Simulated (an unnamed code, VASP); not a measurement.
MgB4 in VASP and in the unnamed code

The input INCAR:

```
SYSTEM = MgB4
PREC = Accurate
ENCUT = 520
EDIFF = 1E-6
ISMEAR = 0
SIGMA = 0.1
LREAL = Auto
LASPH = .True.
NELM = 100
ALGO = Fast
ISIF = 2
LWAVE = .False.
LCHARG = .True.
GGA = PE
LELF = .True.
LVHAR = .True.
NBANDS = 44
```

File KPOINTS:

```
regular mesh
0
Gamma
  4 4 4
  0 0 0
```

The input POSCAR:

```
MgB4
1.0
    5.4694776500      0.0000000000      0.0000000000
    0.0000000000      4.3781538000      0.0000000000
    0.0000000000      0.0000000000      7.4129691100
Mg B
4 16
Direct
    0.4537971600      0.7500000000      0.6390715800
    0.5462028400      0.2500000000      0.3609284200
    0.9537971600      0.7500000000      0.8609284200
    0.0462028400      0.2500000000      0.1390715800
    0.7783732400      0.7500000000      0.1527098900
    0.2216267400      0.2500000000      0.8472901000
    0.2783732400      0.7500000000      0.3472901000
    0.7216267600      0.2500000000      0.6527099000
    0.9469066300      0.7500000000      0.3525976800
    0.0530934000      0.2500000000      0.6474023500
    0.4469066000      0.7500000000      0.1474023200
    0.5530933700      0.2500000000      0.8525976500
    0.3669014000      0.9420008100      0.9371572700
    0.6330986000      0.4420008100      0.0628427400
    0.8669014000      0.5579991900      0.5628427300
    0.1330986200      0.0579991800      0.4371572700
    0.6330986000      0.0579991800      0.0628427400
    0.3669014000      0.5579991900      0.9371572700
    0.1330986200      0.4420008100      0.4371572700
    0.8669014000      0.9420008100      0.5628427300
```

Input for the unnamed code:

```yaml
crystal:
  lattice:
    - [5.46947765, 0.0, 0.0]
    - [0.0, 4.3781538, 0.0]
    - [0.0, 0.0, 7.41296911]
  atoms:
    - { symbol: Mg, position: [0.45379716, 0.75, 0.63907158] }
    - { symbol: Mg, position: [0.54620284, 0.25, 0.36092842] }
    - { symbol: Mg, position: [0.95379716, 0.75, 0.86092842] }
    - { symbol: Mg, position: [0.04620284, 0.25, 0.13907158] }
    - { symbol: B, position: [0.77837324, 0.75, 0.15270989] }
    - { symbol: B, position: [0.22162674, 0.25, 0.8472901] }
    - { symbol: B, position: [0.27837324, 0.75, 0.3472901] }
    - { symbol: B, position: [0.72162676, 0.25, 0.6527099] }
    - { symbol: B, position: [0.94690663, 0.75, 0.35259768] }
    - { symbol: B, position: [0.0530934, 0.25, 0.64740235] }
    - { symbol: B, position: [0.4469066, 0.75, 0.14740232] }
    - { symbol: B, position: [0.55309337, 0.25, 0.85259765] }
    - { symbol: B, position: [0.3669014, 0.94200081, 0.93715727] }
    - { symbol: B, position: [0.6330986, 0.44200081, 0.06284274] }
    - { symbol: B, position: [0.8669014, 0.55799919, 0.56284273] }
    - { symbol: B, position: [0.13309862, 0.05799918, 0.43715727] }
    - { symbol: B, position: [0.6330986, 0.05799918, 0.06284274] }
    - { symbol: B, position: [0.3669014, 0.55799919, 0.93715727] }
    - { symbol: B, position: [0.13309862, 0.44200081, 0.43715727] }
    - { symbol: B, position: [0.8669014, 0.94200081, 0.56284273] }
basis:
  ecutwfc: 420
kpoints:
  mp_grid: { grid: [4, 4, 4] }
hamiltonian:
  xc: pbe
scf:
  occupations: { method: gaussian, width: 0.1 }
output:
  forces: true
  stress: true
  eigenvalues: true
```

The cell comes from a database or a generator and needn't be the stable form of this composition.

Alike in both runs: task single point; functional PBE; k mesh 4 × 4 × 4; occupations gaussian, width 0.1 eV; no spin polarisation.

|  | VASP | unnamed code |
| --- | --- | --- |
| version | VASP 6.6.1 | unnamed code |
| potentials or method | VASP PAW PBE potentials, release 64 (Mg, B) | scalar-relativistic, plane waves, PAW |
| plane-wave cutoff (eV) | 520 | 420 |
| valence electrons in the cell | 56 | 88 |

The unnamed code gave:

```
gap on the k mesh at the Fermi level (eV)       : 0.41
least direct gap on the mesh (eV)               : 0.80
pressure (GPa)                                  : 1.4
largest component of the traceless stress (GPa) : 0.86
rms of the force components (eV/Å)              : 0.030
```

Task: What did VASP give for the same quantities?

Result: gap on the k mesh at the Fermi level (eV): 0.40; least direct gap on the mesh (eV): 0.80; pressure (GPa): 1.2; largest component of the traceless stress (GPa): 0.92; rms of the force components (eV/Å): 0.031.

Atom by atom the forces differ by 0.005 eV/Å (rms over components). With one functional, cell and mesh, what is left measures potentials, basis and numerics. The two sets of potentials don't hold the same shells in valence.

A k mesh can miss the band edges.
